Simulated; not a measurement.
Runs of the program on MoSe2. The structure is hexagonal, space group P6_3/mmc (No. 194). Conventional cell: a = 3.288 Å, b = 3.288 Å, c = 12.900 Å, α = 90.00°, β = 90.00°, γ = 120.00°. Mo (site symmetry -6m2) is surrounded by 6 Se at 2.49 Å. Se (site symmetry 3m) has 3 Mo at 2.49 Å as nearest neighbours.

```tsv
task	level	spin	cell	k mesh	cutoff (eV)	points for each segment of the path	gap on the mesh (eV)	pressure (GPa)	relaxed volume (Å³/atom)	largest force (eV/Å)
band structure	BLYP	off	as given	9 × 9 × 2	420	14	0.88	14.9	-	(a)
relaxation of cell and atoms	revPBE	off	relaxed	9 × 9 × 2	420	-	(c)	0.0	29.82	-
band structure	PBEsol	SOC, no magnetisation	as given	7 × 7 × 2	420	14	0.99	3.2	-	0.80
band structure	r2SCAN	off	as given	9 × 9 × 2	500	14	0.96	6.7	-	0.89
band structure	revPBE	off	as given	9 × 9 × 2	420	14	0.90	9.8	-	1.16
band structure	RPBE	off	as given	9 × 9 × 2	420	14	0.90	10.5	-	1.19
relaxation of cell and atoms	BLYP	off	relaxed	9 × 9 × 2	420	-	1.23	0.0	34.45	-
relaxation of cell and atoms	RPBE	off	relaxed	9 × 9 × 2	420	-	1.37	0.0	(b)	-
```

Alike in all rows: potentials or basis built-in PAW; smearing fermi-dirac 0.05 eV.

**Question.** Estimate the missing entries.

**Answer.** (a) 1.49; (b) 28.43; (c) 1.39.

Caveats: the PAW data sets come from PBE, with cores solved anew for the run's functional, which leaves a small shift of forces and pressure; the cell's inner coordinates are idealised or old, which leaves forces on the atoms (some runs); this functional lacks dispersion, which binds the layers, so the pressure and a relaxed spacing across them are unreliable (some runs); the volume moved by over 15 % (some runs); odd divisions of the mesh miss points on the zone boundary, where band edges often lie, so the gap on the mesh can be too wide (some runs); the plane-wave basis is chosen anew once the cell has moved, so the energies of steps on either side of that aren't comparable (some runs); this functional lacks dispersion, which binds the layers, so the pressure and a relaxed spacing across them are unreliable, and here the layers came unbound (some runs).

A k mesh can miss the band edges, and rows without SOC leave out spin-orbit coupling on Mo, Se.

Runs at the PBE level aren't shown here.

Cost: 8 timed runs behind this (inputs of 6 atoms) took 27 s to 6.1 min of wall time each (median 2.1 min), on 2 threads of Intel Xeon at 2.5 GHz (Skylake/Cascade Lake). Among them: RPBE band structure, 27 s; BLYP band structure, 28 s; r2SCAN band structure, 49 s; RPBE cell relaxation, 3.3 min; BLYP cell relaxation, 4.8 min; PBEsol band structure with spin-orbit coupling, 6.1 min. Launch command: `dft run input.yaml --threads 2 --pin off --max-ram 5632MiB --backend cpu --events-out ev --progress --plain --runs-dir out`. Each time covers all that its run computed. The hosts were shared, and the program was a development build.
